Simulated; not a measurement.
# Fe: one cell under several functionals

How much do pressure and electronic structure of Fe hang on the functional? The cell is held and solved under LDA, PBEsol, r²SCAN.

The COD cell was measured well above room temperature, so it is larger than a cold one.

Computed with an electronic-structure code (DFT, scalar-relativistic, functionals as named in each step, unless a step's input says otherwise).

## (1) The structure to begin with

It takes space group Im-3m (No. 229, cubic). Conventional cell: a = 2.878 Å, b = 2.878 Å, c = 2.878 Å, α = 90.00°, β = 90.00°, γ = 90.00°. Fe (site symmetry m-3m) has 8 Fe at 2.49 Å as nearest neighbours.

As a file:

```
CELL_PARAMETERS angstrom
-1.43900 1.43900 1.43900
1.43900 -1.43900 1.43900
1.43900 1.43900 -1.43900
ATOMIC_POSITIONS crystal
Fe 0.00000 0.00000 0.00000
```

## (2) LDA, LAPW

Contents of input.yaml:

```yaml
crystal:
  lattice:
    - [-1.439, 1.439, 1.439]
    - [1.439, -1.439, 1.439]
    - [1.439, 1.439, -1.439]
  atoms:
    - { symbol: Fe, position: [0.0, 0.0, 0.0], spin: 3.0 }
magnetization:
  spin_polarized: true
kpoints:
  mp_grid: { grid: [20, 20, 20] }
  band_path:
    path:
      - [0.0, 0.0, 0.0]
      - [0.5, -0.5, 0.5]
      - [0.0, 0.0, 0.5]
      - [0.0, 0.0, 0.0]
      - [0.25, 0.25, 0.25]
      - [0.5, -0.5, 0.5]
      - [0.25, 0.25, 0.25]
      - [0.0, 0.0, 0.5]
    npoints: 5
scf:
  occupations: { method: fermi_dirac, width: 0.05 }
hamiltonian:
  xc: lda
  pseudopotentials: { kind: all_electron, lapw: { basis_error: 0.00025 } }
output:
  forces: true
  stress: true
  eigenvalues: true
```

Output, cut to the lines that bear on the results:

```text
LAPW: plane waves up to 9.614 Å⁻¹, error target 2.5e-4 eV per atom; small_component_spin mean_spin; Fe in spheres of 1.246 Å, 16 of its electrons in bands, Dirac shells []
[...]
Pseudopotentials: kind: all_electron
Pseudopotential: Fe, LAPW, valence charge 16, Koelling and Harmon's equation, gaussian nucleus
Functional definition: SPW92
[...]
Crystal: 1 atoms, lattice volume = 11.919 Å³
Basis set: ecut = 352.1228387184254 eV, 177 PW (Γ), exchange–correlation at level 2
Bands: 14, of which v1, the nominal top of the filled ones, is band 8 counted from 1 (7 counted from 0)
Symmetry: 48 space group operations
Space group: Im-3m (ITA 229), of the structure as read, at distance tolerance 2.3e-5 Å
Magnetic group: BNS 229.140 (UNI 1642), of the structure as read, at distance tolerance 2.3e-5 Å
k-points: 256 of 8000
[...]
Starting moments: Σ|m| = 3 μB on 1 of 1 site
[...]
SCF iter   1: F=—  HF=-34573.486750 eV  |F-HF|=—  |Δ(HF+E_count)|=         —  Δρ=3.19e-2 (↑3.19e-2 ↓3.04e-2)  dr2=3.90e-3  dr2_m=1.03e-1  M=2.300 μB ∫|m|=2.319 μB  β_m=0.30  ethr=2.40e-5  ⟨swp⟩=3.7  Hψ=56512  notcnv=0
[...]
the basis was enlarged: its passes take 1.2 MiB over the memory plan, 2 of 2 planned eigensolver slots
[...]
SCF iter   9: F=-34573.529026 eV  HF=-34573.529026 eV  |F-HF|=0.00e0  |Δ(HF+E_count)|=  4.29e-10  Δρ=2.02e-7 (↑7.76e-8 ↓2.02e-7)  dr2=4.32e-12  dr2_m=7.94e-13  M=2.235 μB ∫|m|=2.304 μB  ethr=1.00e-12  ⟨swp⟩=3.0  Hψ=19190  notcnv=0
[...]
NSCF: frozen V_eff on 36 k-points
SCF converged after 9 iterations
Magnetization: 2.2354 μB (9.1177 up, 6.8823 down)
Absolute magnetization: 2.3039 μB (∫|ρ↑−ρ↓|)
Spin contamination: 0.0268 ħ² per cell (⟨S²⟩ above its minimum at these occupations)
Per-site moments (μB) at R_I (Å): [(2.268729222118017, 1.246210537475822)]
Free energy (F): -34573.529026 eV
[...]
E sigma→0 (E₀):  -34573.524869 eV
Entropy (-TS):   -0.008313 eV (-8.313 meV/atom)
Fermi energy:    17.205761 eV
[...]
--- Forces (eV/Å), atoms counted from 1 ---
  atom   1  Fe    -0.00000000     0.00000000     0.00000000
[...]
--- Stress (GPa, compression-positive) ---
      -24.400662       0.000000       0.000000
        0.000000     -24.400662      -0.000000
        0.000000      -0.000000     -24.400662
  P = ⅓ Tr σ = -24.4007 GPa (-244.007 kbar)
--- Band table (eV; the first three rows and the last of 512) ---
  k-point 0 ↑: bands = ["-70.0106", "-36.2240", "-36.2240", "-36.2240", "8.8744", "14.9825", "14.9825", "14.9825", "16.2448", "16.2448", "41.0382", "41.0382", "41.0382", "46.2987"]
[...]
```

Run time: 49 s. Hardware: 1 thread, shared host.

Read from it: pressure -24.40 GPa; no gap; spin moments Fe 2.27 μB.

## (3) LDA, PAW

input.yaml: that of step 2 with these lines changed.

```diff
@@ -26,3 +26,3 @@
   xc: lda
-  pseudopotentials: { kind: all_electron, lapw: { basis_error: 0.00025 } }
+  pseudopotentials: { kind: paw }
 output:
@@ -31 +31,2 @@
   eigenvalues: true
+  efg: { contact_densities: true }
```

Output:

```text
Engine: dft
Pseudopotentials: kind: paw
Pseudopotential: Fe, paw, valence charge 16, recommended cutoff 420 eV (normal)
[... 1 set-up line as earlier in the session ...]
  exchange = slater_x
  correlation = pw_c
Crystal: 1 atoms, lattice volume = 11.919 Å³
Basis set: ecut = 420 eV, 225 PW (Γ)
Bands: 14, of which v1, the nominal top of the filled ones, is band 8 counted from 1 (7 counted from 0)
[... 2 set-up lines as earlier in the session ...]
Magnetic group: BNS 229.140 (UNI 1642), of the structure as read, at distance tolerance 2.3e-5 Å
k-points: 256 of 8000
Non-local potential: Fe, projectors of the file, l = 0: 3, l = 1: 2, l = 2: 3, l = 3: 1
PAW form: soft (Blöchl's): semilocal exchange-correlation on the pseudo side does not see the compensation charge
PAW frozen core: Fe, regenerated for the run's functional, and the local potential with it (the file was generated under x = pbe(κ = 0.804, μ = 0.2195149727645171), c = pbe(β = 0.06672455060314922))
PAW one-centre angular grid: Fe, 590 points (default); XC on 64 Gauss nodes
Initial density: superposition of atomic densities (chi_scale 0.1, normalization cell)
Starting moments: Σ|m| = 3 μB on 1 of 1 site
Initial wavefunctions: pseudopotential atomic-orbital guess
Functional: x = slater, c = lda
SCF iter   1: F=—  HF=-4420.096587 eV  |F-HF|=—  |Δ(HF+E_count)|=         —  Δρ=1.45e-1 (↑1.45e-1 ↓4.79e-2)  dr2=1.80e0  dr2_m=6.40e-1  M=2.089 μB ∫|m|=2.109 μB  β_m=0.30  ethr=3.10e-3  ⟨swp⟩=4.6  Hψ=34143  notcnv=0
Mixer restart at iter 1: flushing history
preconditioner: auto → none  [metal: Δε(μ)=0.009 eV  Ē_g=13.950 eV  σ=0.050 eV  W_gap=0.05  n_scr=0 (ndim 8)  ℏωp=30.4 eV  f_vac=0.000  D(μ)=0.85/eV (n_scr^D=12)]
SCF iter   2: F=—  HF=-4419.229867 eV  |F-HF|=—  |Δ(HF+E_count)|=   8.67e-1  Δρ=3.41e-2 (↑2.06e-2 ↓3.41e-2)  dr2=5.72e-2  dr2_m=6.15e-2  M=2.283 μB ∫|m|=2.326 μB  β_m=0.30  ethr=3.10e-3  ⟨swp⟩=3.2  Hψ=18028  notcnv=0  defer=465
SCF iter   3: F=—  HF=-4419.469248 eV  |F-HF|=—  |Δ(HF+E_count)|=   2.39e-1  Δρ=2.39e-2 (↑1.98e-2 ↓2.39e-2)  dr2=2.13e-3  dr2_m=5.06e-2  M=2.240 μB ∫|m|=2.288 μB  β_m=0.55  ethr=3.58e-4  ⟨swp⟩=3.0  Hψ=14758  notcnv=0  defer=468
SCF iter   4: F=—  HF=-4419.767854 eV  |F-HF|=—  |Δ(HF+E_count)|=   2.99e-1  Δρ=6.38e-3 (↑6.38e-3 ↓5.62e-3)  dr2=9.60e-3  dr2_m=1.05e-3  M=2.246 μB ∫|m|=2.309 μB  β_m=0.67  ethr=1.33e-5  ⟨swp⟩=2.4  Hψ=14486  notcnv=0  defer=473
SCF iter   5: F=—  HF=-4419.808596 eV  |F-HF|=—  |Δ(HF+E_count)|=   4.07e-2  Δρ=4.78e-3 (↑4.78e-3 ↓2.21e-3)  dr2=4.19e-3  dr2_m=2.14e-4  M=2.245 μB ∫|m|=2.312 μB  β_m=0.80  ethr=1.33e-5  ⟨swp⟩=2.2  Hψ=14846  notcnv=0  defer=482
SCF iter   6: F=—  HF=-4419.813021 eV  |F-HF|=—  |Δ(HF+E_count)|=   4.42e-3  Δρ=2.60e-4 (↑2.60e-4 ↓2.08e-4)  dr2=1.62e-5  dr2_m=1.30e-6  M=2.238 μB ∫|m|=2.307 μB  β_m=0.90  ethr=1.33e-5  ⟨swp⟩=2.4  Hψ=13235  notcnv=0  defer=485
SCF iter   7: F=—  HF=-4419.813048 eV  |F-HF|=—  |Δ(HF+E_count)|=   2.74e-5  Δρ=3.07e-5 (↑3.07e-5 ↓2.86e-5)  dr2=5.07e-8  dr2_m=7.59e-8  M=2.237 μB ∫|m|=2.307 μB  β_m=0.95  ethr=1.02e-7  ⟨swp⟩=2.1  Hψ=10970  notcnv=0  defer=485
SCF iter   8: F=—  HF=-4419.813048 eV  |F-HF|=—  |Δ(HF+E_count)|=   1.83e-7  Δρ=1.76e-5 (↑1.76e-5 ↓5.71e-6)  dr2=4.48e-8  dr2_m=5.49e-9  M=2.237 μB ∫|m|=2.307 μB  β_m=0.90  ethr=3.17e-10  ⟨swp⟩=2.1  Hψ=10378  notcnv=0  defer=485
SCF iter   9: F=-4419.813048 eV  HF=-4419.813048 eV  |F-HF|=3.41e-9  |Δ(HF+E_count)|=   2.68e-9  Δρ=4.26e-6 (↑4.26e-6 ↓2.53e-6)  dr2=4.02e-9  dr2_m=1.38e-10  M=2.237 μB ∫|m|=2.307 μB  ethr=2.80e-10  ⟨swp⟩=4.9  Hψ=26277  notcnv=0
SCF 1 converged in 9 iterations: F = -4419.813048 eV  dr2 = 4.02e-9
NSCF: frozen V_eff on 36 k-points
SCF converged after 9 iterations
Magnetization: 2.2374 μB (9.1187 up, 6.8813 down)
Absolute magnetization: 2.3065 μB (∫|ρ↑−ρ↓|, with the PAW one-centre terms)
Spin contamination: 0.0269 ħ² per cell (⟨S²⟩ above its minimum at these occupations)
Per-site moments (μB) at R_I (Å): [(2.255777074069752, 1.028123708737791)]
Free energy (F): -4419.813048 eV
Harris-Foulkes:  -4419.813048 eV  (|F-HF|=3.41e-9)
Internal energy: -4419.804765 eV  (E = F + TS)
E sigma→0 (E₀):  -4419.808906 eV
Entropy (-TS):   -0.008283 eV (-8.283 meV/atom)
Fermi energy:    17.086839 eV
--- Per-component energies (eV) ---
  E_band       = -229.700803
  E_kinetic    = 349.516862
  E_local      = -2126.918992  (includes V_loc(G=0)·N_el)
  E_nonlocal   = 222.990777
  E_hartree    = 887.131063
  E_xc         = -116.537982
  E_vxc        = -150.813717  (∫ρ·V_xc dr)
  E_paw        = -1305.718256  (= ΣΔE_a)
  E_vpaw       = -298.742479  (= ΣTr[D̂ρ^β])
  E_aug_tail   = 0.000816  (compensation charges beyond the density's cutoff)
  E_ewald      = -2330.670587
  E_core_change = 0.401536  (= ΣΔE_core)
  E_smearing   = -0.008283  (= −TS)
  E_closure    = 0.000000  (closes the sum)
  Σ components = -4419.813048   (vs F -4419.813048, Δ=0.00e0)
--- Forces (eV/Å), atoms counted from 1 ---
  atom   1  Fe    -0.00000000     0.00000000     0.00000000
  max |Σ_I F_I| component: 1.95e-32 eV/Å
--- Stress (GPa, compression-positive) ---
      -24.304791      -0.000000      -0.000000
       -0.000000     -24.304791      -0.000000
       -0.000000      -0.000000     -24.304791
  P = ⅓ Tr σ = -24.3048 GPa (-243.048 kbar)
--- PAW observables at the nuclei: V_zz in 10²¹ V/m², potentials from the cell's mean, atoms counted from 1 ---
  atom   1  Fe V_zz =    +0.000000   η = 0.0000   by run symmetry: forbidden
            electrostatic potential = -3211.534931 V   contact ρ = 100003.873375 e/Å³   contact ρ_s (e/Å³): all electrons -3.682288, valence +2.071307
--- Band table (eV; the first three rows and the last of 512) ---
  k-point 0 ↑: bands = ["-70.1452", "-36.3522", "-36.3522", "-36.3522", "8.7448", "14.8603", "14.8603", "14.8603", "16.1285", "16.1285", "40.9278", "40.9278", "40.9278", "46.1212"]
  k-point 1 ↑: bands = ["-70.1435", "-36.3612", "-36.3552", "-36.3522", "8.8454", "14.8333", "14.8586", "14.9133", "16.1007", "16.1305", "40.2948", "40.8025", "40.8646", "45.5475"]
  k-point 2 ↑: bands = ["-70.1388", "-36.3873", "-36.3640", "-36.3522", "9.1422", "14.7556", "14.8473", "15.0691", "16.0317", "16.1371", "38.7340", "40.3405", "40.7003", "44.6777"]
  k-point 255 ↓: bands = ["-67.4663", "-34.1478", "-34.1478", "-34.1478", "14.2125", "14.2125", "19.3621", "19.3621", "19.3621", "26.9207", "26.9207", "26.9207", "33.4417", "33.4417"]
```

Wall time 9.1 s (1 thread, shared host).

Read from it: pressure -24.30 GPa; no gap; spin moments Fe 2.26 μB.

## (4) PBEsol, LAPW

input.yaml: that of step 3 with these lines changed.

```diff
@@ -25,4 +25,4 @@
 hamiltonian:
-  xc: lda
-  pseudopotentials: { kind: paw }
+  xc: pbesol
+  pseudopotentials: { kind: all_electron, lapw: { basis_error: 0.00025 } }
 output:
@@ -31,2 +31 @@
   eigenvalues: true
-  efg: { contact_densities: true }
```

Output, cut to the lines that bear on the results:

```text
LAPW: plane waves up to 9.614 Å⁻¹, error target 2.5e-4 eV per atom; small_component_spin mean_spin; Fe in spheres of 1.246 Å, 16 of its electrons in bands, Dirac shells []
[...]
[... 2 set-up lines as earlier in the session ...]
Functional definition: PBEsol
[...]
Crystal: 1 atoms, lattice volume = 11.919 Å³
Basis set: ecut = 352.1660779349301 eV, 177 PW (Γ), exchange–correlation at level 2
Bands: 14, of which v1, the nominal top of the filled ones, is band 8 counted from 1 (7 counted from 0)
[... 2 set-up lines as earlier in the session ...]
Magnetic group: BNS 229.140 (UNI 1642), of the structure as read, at distance tolerance 2.3e-5 Å
k-points: 256 of 8000
[...]
Starting moments: Σ|m| = 3 μB on 1 of 1 site
[...]
NSCF: frozen V_eff on 36 k-points
SCF converged after 9 iterations
Magnetization: 2.2502 μB (9.1251 up, 6.8749 down)
Absolute magnetization: 2.3602 μB (∫|ρ↑−ρ↓|)
Spin contamination: 0.0371 ħ² per cell (⟨S²⟩ above its minimum at these occupations)
Per-site moments (μB) at R_I (Å): [(2.3022516290062907, 1.2462105374758177)]
Free energy (F): -34602.419077 eV
[...]
E sigma→0 (E₀):  -34602.415133 eV
Entropy (-TS):   -0.007887 eV (-7.887 meV/atom)
Fermi energy:    17.404674 eV
[...]
--- Forces (eV/Å), atoms counted from 1 ---
  atom   1  Fe    -0.00000000    -0.00000000     0.00000000
[...]
--- Stress (GPa, compression-positive) ---
      -17.047090      -0.000000       0.000000
       -0.000000     -17.047090       0.000000
        0.000000       0.000000     -17.047090
  P = ⅓ Tr σ = -17.0471 GPa (-170.471 kbar)
--- Band table (eV; the first three rows and the last of 512) ---
  k-point 0 ↑: bands = ["-70.3181", "-36.2802", "-36.2802", "-36.2802", "9.1111", "15.1935", "15.1935", "15.1935", "16.3635", "16.3635", "41.2727", "41.2727", "41.2727", "46.4971"]
[...]
```

Run time: 51 s. Hardware: 1 thread, shared host.

This run gives: pressure -17.05 GPa; no gap; spin moments Fe 2.30 μB.

## (5) PBEsol, PAW

input.yaml: that of step 4 with these lines changed.

```diff
@@ -26,3 +26,3 @@
   xc: pbesol
-  pseudopotentials: { kind: all_electron, lapw: { basis_error: 0.00025 } }
+  pseudopotentials: { kind: paw }
 output:
@@ -31 +31,2 @@
   eigenvalues: true
+  efg: { contact_densities: true }
```

Output:

```text
[... 4 set-up lines as earlier in the session ...]
  exchange = pbesol_x
  correlation = pbesol_c
Crystal: 1 atoms, lattice volume = 11.919 Å³
Basis set: ecut = 420 eV, 225 PW (Γ), exchange–correlation on 36×36×36 points (8 copies of the dense FFT grid, shifted against one another)
Bands: 14, of which v1, the nominal top of the filled ones, is band 8 counted from 1 (7 counted from 0)
[... 2 set-up lines as earlier in the session ...]
Magnetic group: BNS 229.140 (UNI 1642), of the structure as read, at distance tolerance 2.3e-5 Å
k-points: 256 of 8000
[... 5 set-up lines as earlier in the session ...]
Starting moments: Σ|m| = 3 μB on 1 of 1 site
[... 1 set-up line as earlier in the session ...]
Functional: x = pbesol(κ = 0.804, μ = 0.12345679012345678), c = pbesol(β = 0.046)
SCF iter   1: F=—  HF=-4449.059583 eV  |F-HF|=—  |Δ(HF+E_count)|=         —  Δρ=1.34e-1 (↑1.34e-1 ↓4.80e-2)  dr2=1.78e0  dr2_m=4.99e-1  M=2.154 μB ∫|m|=2.186 μB  β_m=0.30  ethr=3.10e-3  ⟨swp⟩=4.6  Hψ=34026  notcnv=0
Mixer restart at iter 1: flushing history
preconditioner: auto → none  [metal: Δε(μ)=0.019 eV  Ē_g=13.976 eV  σ=0.050 eV  W_gap=0.10  n_scr=0 (ndim 8)  ℏωp=30.4 eV  f_vac=0.000  D(μ)=0.78/eV (n_scr^D=12)]
SCF iter   2: F=—  HF=-4448.228997 eV  |F-HF|=—  |Δ(HF+E_count)|=   8.31e-1  Δρ=2.47e-2 (↑2.25e-2 ↓2.47e-2)  dr2=5.39e-2  dr2_m=3.45e-2  M=2.383 μB ∫|m|=2.447 μB  β_m=0.29  ethr=3.10e-3  ⟨swp⟩=3.2  Hψ=17997  notcnv=0  defer=501
SCF iter   3: F=—  HF=-4448.448939 eV  |F-HF|=—  |Δ(HF+E_count)|=   2.20e-1  Δρ=2.31e-2 (↑1.86e-2 ↓2.31e-2)  dr2=2.34e-3  dr2_m=4.57e-2  M=2.288 μB ∫|m|=2.359 μB  β_m=0.64  ethr=3.37e-4  ⟨swp⟩=3.0  Hψ=14606  notcnv=0  defer=523
SCF iter   4: F=—  HF=-4448.770037 eV  |F-HF|=—  |Δ(HF+E_count)|=   3.21e-1  Δρ=4.78e-3 (↑2.38e-3 ↓4.78e-3)  dr2=5.63e-4  dr2_m=1.04e-3  M=2.245 μB ∫|m|=2.345 μB  β_m=0.63  ethr=1.46e-5  ⟨swp⟩=2.9  Hψ=15619  notcnv=0  defer=525
SCF iter   5: F=—  HF=-4448.782015 eV  |F-HF|=—  |Δ(HF+E_count)|=   1.20e-2  Δρ=7.90e-3 (↑7.90e-3 ↓9.37e-4)  dr2=5.94e-3  dr2_m=1.64e-3  M=2.261 μB ∫|m|=2.365 μB  β_m=0.81  ethr=3.52e-6  ⟨swp⟩=2.1  Hψ=15790  notcnv=0  defer=523  recentre
SCF iter   6: F=—  HF=-4448.786276 eV  |F-HF|=—  |Δ(HF+E_count)|=   4.26e-3  Δρ=1.80e-3 (↑8.68e-4 ↓1.80e-3)  dr2=9.05e-5  dr2_m=1.42e-4  M=2.250 μB ∫|m|=2.355 μB  β_m=0.69  ethr=3.52e-6  ⟨swp⟩=2.0  Hψ=13797  notcnv=0  defer=515
SCF iter   7: F=—  HF=-4448.788354 eV  |F-HF|=—  |Δ(HF+E_count)|=   2.08e-3  Δρ=4.46e-4 (↑2.10e-4 ↓4.46e-4)  dr2=5.27e-6  dr2_m=9.90e-6  M=2.252 μB ∫|m|=2.361 μB  β_m=0.85  ethr=5.66e-7  ⟨swp⟩=2.4  Hψ=9914  notcnv=0  defer=515
SCF iter   8: F=—  HF=-4448.788417 eV  |F-HF|=—  |Δ(HF+E_count)|=   6.25e-5  Δρ=9.55e-5 (↑1.42e-5 ↓9.55e-5)  dr2=6.46e-7  dr2_m=2.64e-7  M=2.253 μB ∫|m|=2.362 μB  β_m=0.92  ethr=3.29e-8  ⟨swp⟩=2.2  Hψ=9239  notcnv=0  defer=515
SCF iter   9: F=—  HF=-4448.788417 eV  |F-HF|=—  |Δ(HF+E_count)|=   4.16e-8  Δρ=2.79e-5 (↑1.28e-5 ↓2.79e-5)  dr2=2.12e-8  dr2_m=4.46e-8  M=2.253 μB ∫|m|=2.363 μB  β_m=0.96  ethr=4.04e-9  ⟨swp⟩=1.5  Hψ=8178  notcnv=0  defer=515
SCF iter  10: F=-4448.788417 eV  HF=-4448.788417 eV  |F-HF|=1.87e-9  |Δ(HF+E_count)|=   4.99e-9  Δρ=5.88e-6 (↑1.32e-6 ↓5.88e-6)  dr2=2.55e-9  dr2_m=1.21e-9  M=2.253 μB ∫|m|=2.363 μB  ethr=1.33e-10  ⟨swp⟩=4.9  Hψ=26376  notcnv=0
SCF 1 converged in 10 iterations: F = -4448.788417 eV  dr2 = 2.55e-9
NSCF: frozen V_eff on 36 k-points
SCF converged after 10 iterations
Magnetization: 2.2526 μB (9.1263 up, 6.8737 down)
Absolute magnetization: 2.3626 μB (∫|ρ↑−ρ↓|, with the PAW one-centre terms)
Spin contamination: 0.0371 ħ² per cell (⟨S²⟩ above its minimum at these occupations)
Per-site moments (μB) at R_I (Å): [(2.2966904859053456, 1.028123708737791)]
Free energy (F): -4448.788417 eV
Harris-Foulkes:  -4448.788417 eV  (|F-HF|=1.87e-9)
Internal energy: -4448.780508 eV  (E = F + TS)
E sigma→0 (E₀):  -4448.784462 eV
Entropy (-TS):   -0.007909 eV (-7.909 meV/atom)
Fermi energy:    17.287088 eV
--- Per-component energies (eV) ---
  E_band       = -228.384035
  E_kinetic    = 349.111681
  E_local      = -2122.709968  (includes V_loc(G=0)·N_el)
  E_nonlocal   = 220.327324
  E_hartree    = 886.587165
  E_xc         = -116.534958
  E_vxc        = -150.651246  (∫ρ·V_xc dr)
  E_paw        = -1335.071195  (= ΣΔE_a)
  E_vpaw       = -297.639997  (= ΣTr[D̂ρ^β])
  E_aug_tail   = 0.000829  (compensation charges beyond the density's cutoff)
  E_ewald      = -2330.670587
  E_core_change = 0.179202  (= ΣΔE_core)
  E_smearing   = -0.007909  (= −TS)
  E_closure    = -0.000000  (closes the sum)
  Σ components = -4448.788417   (vs F -4448.788417, Δ=0.00e0)
--- Forces (eV/Å), atoms counted from 1 ---
  atom   1  Fe    -0.00000000     0.00000000    -0.00000000
  max |Σ_I F_I| component: 1.27e-31 eV/Å
--- Stress (GPa, compression-positive) ---
      -16.959878      -0.000000       0.000000
       -0.000000     -16.959878       0.000000
       -0.000000      -0.000000     -16.959878
  P = ⅓ Tr σ = -16.9599 GPa (-169.599 kbar)
--- PAW observables at the nuclei: V_zz in 10²¹ V/m², potentials from the cell's mean, atoms counted from 1 ---
  atom   1  Fe V_zz =    -0.000000   η = 0.0000   by run symmetry: forbidden
            electrostatic potential = -3211.580134 V   contact ρ = 100351.219321 e/Å³   contact ρ_s (e/Å³): all electrons -4.033722, valence +1.798011
--- Band table (eV; the first three rows and the last of 512) ---
  k-point 0 ↑: bands = ["-70.4415", "-36.4000", "-36.4000", "-36.4000", "8.9817", "15.0710", "15.0710", "15.0710", "16.2547", "16.2547", "41.1598", "41.1598", "41.1598", "46.3241"]
  k-point 1 ↑: bands = ["-70.4399", "-36.4088", "-36.4029", "-36.4000", "9.0822", "15.0442", "15.0693", "15.1237", "16.2274", "16.2568", "40.5230", "41.0327", "41.0968", "45.7812"]
  k-point 2 ↑: bands = ["-70.4352", "-36.4345", "-36.4115", "-36.3999", "9.3791", "14.9670", "15.0575", "15.2784", "16.1602", "16.2634", "38.9603", "40.5678", "40.9328", "44.9851"]
  k-point 255 ↓: bands = ["-67.6384", "-34.0473", "-34.0473", "-34.0473", "14.5217", "14.5217", "19.6499", "19.6499", "19.6499", "27.0584", "27.0584", "27.0584", "33.5270", "33.5270"]
```

It took 9.6 s on 1 thread, shared host.

Read from it: pressure -16.96 GPa; no gap; spin moments Fe 2.30 μB.

## (6) r²SCAN, LAPW

input.yaml: that of step 5 with these lines changed.

```diff
@@ -25,4 +25,4 @@
 hamiltonian:
-  xc: pbesol
-  pseudopotentials: { kind: paw }
+  xc: r2scan
+  pseudopotentials: { kind: all_electron, lapw: { basis_error: 0.00025 } }
 output:
@@ -31,2 +31 @@
   eigenvalues: true
-  efg: { contact_densities: true }
```

Output, cut to the lines that bear on the results:

```text
LAPW: plane waves up to 9.615 Å⁻¹, error target 2.5e-4 eV per atom; small_component_spin mean_spin; Fe in spheres of 1.246 Å, 16 of its electrons in bands, Dirac shells []
[...]
[... 2 set-up lines as earlier in the session ...]
Functional definition: r2SCAN
[...]
Crystal: 1 atoms, lattice volume = 11.919 Å³
Basis set: ecut = 352.2548073378196 eV, 177 PW (Γ), exchange–correlation at level 3
Bands: 14, of which v1, the nominal top of the filled ones, is band 8 counted from 1 (7 counted from 0)
[... 2 set-up lines as earlier in the session ...]
Magnetic group: BNS 229.140 (UNI 1642), of the structure as read, at distance tolerance 2.3e-5 Å
k-points: 256 of 8000
[...]
Starting moments: Σ|m| = 3 μB on 1 of 1 site
[...]
SCF converged after 10 iterations
Magnetization: 2.6559 μB (9.3279 up, 6.6721 down)
Absolute magnetization: 2.9943 μB (∫|ρ↑−ρ↓|)
Spin contamination: 0.1280 ħ² per cell (⟨S²⟩ above its minimum at these occupations)
Per-site moments (μB) at R_I (Å): [(2.79618206768885, 1.2462105374758177)]
Free energy (F): -34640.517335 eV
[...]
E sigma→0 (E₀):  -34640.514500 eV
Entropy (-TS):   -0.005671 eV (-5.671 meV/atom)
Fermi energy:    17.610942 eV
[...]
--- Forces (eV/Å), atoms counted from 1 ---
  atom   1  Fe    -0.00000000     0.00000000    -0.00000000
[...]
--- Stress (GPa, compression-positive) ---
       -2.266369      -0.000000      -0.000000
       -0.000000      -2.266369      -0.000000
       -0.000000      -0.000000      -2.266369
  P = ⅓ Tr σ = -2.2664 GPa (-22.664 kbar)
--- Band table (eV; the first three rows and the last of 512) ---
  k-point 0 ↑: bands = ["-74.5732", "-39.0577", "-39.0577", "-39.0577", "9.0860", "14.5448", "14.5448", "14.5448", "15.6944", "15.6944", "42.4091", "42.4091", "42.4091", "47.7301"]
[...]
```

It took 70 s on 1 thread, shared host.

Read from it: pressure -2.27 GPa; no gap; spin moments Fe 2.80 μB.

[end of part 1 of 2]
